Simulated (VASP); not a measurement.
**GaSb: single point with r2SCAN**

The system is GaSb.

```
Ga Sb
1.0
     4.32052    0.00000    0.00000
    -2.16026    3.74168    0.00000
     0.00000    0.00000    7.13297
Ga Sb
2 2
Direct
  0.66667 0.33333 0.50068
  0.33333 0.66667 0.00068
  0.66667 0.33333 0.87422
  0.33333 0.66667 0.37422
```

Measurements of this composition are mostly on another form, of space group No. 216.

| Quantity | Value |
| --- | --- |
| Program | VASP 6.6.1 |
| Task | single point |
| Functional | r2SCAN |
| Potentials or basis | VASP PAW PBE potentials, release 64 (Ga_d, Sb) |
| Cutoff | 520 eV |
| k mesh | 5 × 5 × 3 |
| Occupations | gaussian, width 0.01 eV |
| Spin | no spin polarisation |
| Dipole correction | no |
| Further INCAR settings | ALGO = Normal; EDIFF = 1e-06; NBANDS = 26 |

```
Pressure               : 0.1 GPa
Largest force          : 0.005 eV/Å
Band gap on the k mesh : 0.38 eV, direct
```

Forces on the atoms (eV/Å):
```
Ga   0.000  0.000 -0.005
Ga   0.000  0.000 -0.005
Sb   0.000  0.000  0.005
Sb   0.000  0.000  0.005
```

Stress tensor (GPa, compression positive):
```
 0.21  0.00  0.00
 0.00  0.21  0.00
 0.00  0.00 -0.13
```

Levels at points of the mesh, in eV from the valence-band top:
```tsv
k point	band 14	band 15	band 16	band 17	band 18	band 19	band 20	band 21	band 22	band 23
(0.00, 0.00, 0.00)	-1.33	-1.33	-0.22	0.00	0.00	0.38	0.41	2.71	2.71	3.08
```

Run time: 2.1 min on 1 thread of AMD EPYC 7R13 Processor (Zen 3), with other jobs on the host, peak memory 0.22 GiB.

Caveat: the PAW data sets were made with another functional, which shifts forces and pressure a little; spin-orbit coupling is left out, which moves the levels of the heavy elements; an odd mesh through Γ misses points on the zone boundary, where band edges often lie. r2SCAN opens gaps a little over a GGA but as a rule still falls short of measured ones.
